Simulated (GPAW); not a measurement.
# TbZn in GPAW: convergence with smearing width (eV)

Input of the first run (smearing width (eV) 0.5); the others differ in this setting and in those tied to it:

run.py

```python
from ase.dft.bandgap import bandgap
from ase.io import read, write
from ase.units import GPa
from gpaw import GPAW, PW

atoms = read('TbZn.xyz')
atoms.set_initial_magnetic_moments([6.0, 0.0])

calc = GPAW(mode=PW(800),
            xc='PBE',
            kpts={'size': (6, 6, 6), 'gamma': True},
            occupations={'name': 'methfessel-paxton', 'width': 0.5, 'order': 1},
            nbands=30,
            convergence={'density': 1e-05, 'energy': 1e-05},
            maxiter=100,
            txt='gpaw.txt')
atoms.calc = calc
energy = atoms.get_potential_energy()
forces = atoms.get_forces()
stress = atoms.get_stress()
calc.write('gs.gpw')
write('result.traj', atoms)
print(f'Energy: {energy:.6f} eV')
print('Forces (eV/A):')
print(forces.round(4))
print('Stress (GPa):', (stress / GPa).round(3))
print('Moments:', calc.get_magnetic_moments().round(3))
print('Fermi level:', round(calc.get_fermi_level(), 4), 'eV')
print(f'Gap: {bandgap(calc)[0]:.4f} eV, direct: {bandgap(calc, direct=True)[0]:.4f} eV')
```

The input TbZn.xyz:

```xyz
2
Lattice="3.5660000000 0.0000000000 0.0000000000 0.0000000000 3.5660000000 0.0000000000 0.0000000000 0.0000000000 3.5660000000" Properties=species:S:1:pos:R:3 pbc="T T T"
Tb     0.0000000000      0.0000000000      0.0000000000
Zn     1.7830000000      1.7830000000      1.7830000000
```

Potentials or basis: GPAW PAW data sets (gpaw-data 1.2.1), pw.

Run with:

```bash
$ OMP_NUM_THREADS=1 python run.py
```

Hardware: 1 thread of Arm Neoverse V2, with other jobs on the host.

```tsv
smearing width (eV)	energy less the tightest run, at zero smearing (meV/atom)	pressure (GPa)	largest site moment (μB)	SCF cycles	CPU time (s)	peak memory (GiB)
0.5	-15.71	1.74	5.77	17	67	0.23
0.3	1.76	1.42	5.78	17	68	0.23
0.2	5.27	1.23	5.79	17	68	0.23
0.15	4.23	1.12	5.79	19	72	0.23
0.1	0.94	1.04	5.80	19	76	0.23
0.05	-0.39	0.99	5.80	17	65	0.23
0.025	-0.16	1.01	5.80	19	70	0.23
0.01	0.00	1.03	5.80	21	81	0.23
```

Against the tightest run, the energy stays within 1 meV/atom from 0.1 on; the pressure stays within 0.1 GPa from 0.15 on; the largest site moment stays within 0.02 μB from 0.3 on. Narrower smearing needs a denser k mesh, so at a fixed mesh the narrowest width isn't the most accurate. The tightest run that finished is the yardstick and may itself not be fully converged.

Caveat, for the tightest run too: one-centre terms of the f shell are cut off; the magnetic or orbital state may not be the lowest; this smearing can pin the Fermi level at a band edge; spin-orbit coupling is left out, which moves the levels of the heavy elements; without U or exact exchange the f levels are misplaced, which can close gaps and shift moments and volumes. The state reached can hang on the start; a lower one may exist.
